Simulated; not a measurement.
**What a change of settings does to a run on RbCl**

Structure from Materials Project entry mp-23295 (possibly hypothetical), not relaxed further.

First run: DFT, PBEsol, all-electron PAW with datasets made for the crystal, scalar-relativistic.

Command: `dft run input.yaml --threads 1 --pin off --max-ram 2048MiB --backend cpu --events-out ev --progress --plain --runs-dir out` The run took 4.3 s on 1 thread of INTEL(R) XEON(R) PLATINUM 8581C CPU @ 2.30GHz (Emerald Rapids), on a shared host.

```yaml
crystal:
  lattice:
    - [0.0, 3.308707329, 3.308707329]
    - [3.308707329, 0.0, 3.308707329]
    - [3.308707329, 3.308707329, 0.0]
  atoms:
    - { symbol: Rb, position: [0.0, 0.0, 0.0] }
    - { symbol: Cl, position: [0.5, 0.5, 0.5] }
kpoints:
  mp_grid: { grid: [8, 8, 8] }
  band_path:
    path:
      - [0.0, 0.0, 0.0]
      - [0.5, 0.0, 0.5]
      - [0.625, 0.25, 0.625]
      - [0.375, 0.375, 0.75]
      - [0.0, 0.0, 0.0]
      - [0.5, 0.5, 0.5]
      - [0.5, 0.25, 0.75]
      - [0.5, 0.0, 0.5]
    npoints: 8
scf:
  occupations: { method: fermi_dirac, width: 0.02 }
hamiltonian:
  xc: pbesol
  pseudopotentials: { kind: all_electron, datasets: crystal }
output:
  forces: true
  stress: true
  eigenvalues: true
  efg: { contact_densities: true }
```

Result: converged; pressure -0.51 GPa; gap on the k mesh 4.80 eV; 7 SCF iterations.

The input is then changed:

```diff
@@ -8,5 +8,5 @@
     - { symbol: Cl, position: [0.5, 0.5, 0.5] }
 kpoints:
-  mp_grid: { grid: [8, 8, 8] }
+  mp_grid: { grid: [3, 3, 3], shift: [0.5, 0.5, 0.5] }
   band_path:
     path:
@@ -21,5 +21,5 @@
     npoints: 8
 scf:
-  occupations: { method: fermi_dirac, width: 0.02 }
+  occupations: { method: methfessel_paxton, width: 0.15 }
 hamiltonian:
   xc: pbesol
```

What does the second run give?

It converged; energy at zero smearing -0.2 meV/atom from the first run; pressure -0.52 GPa; gap on the k mesh 5.51 eV (the mesh can miss the band edges); 8 SCF iterations.
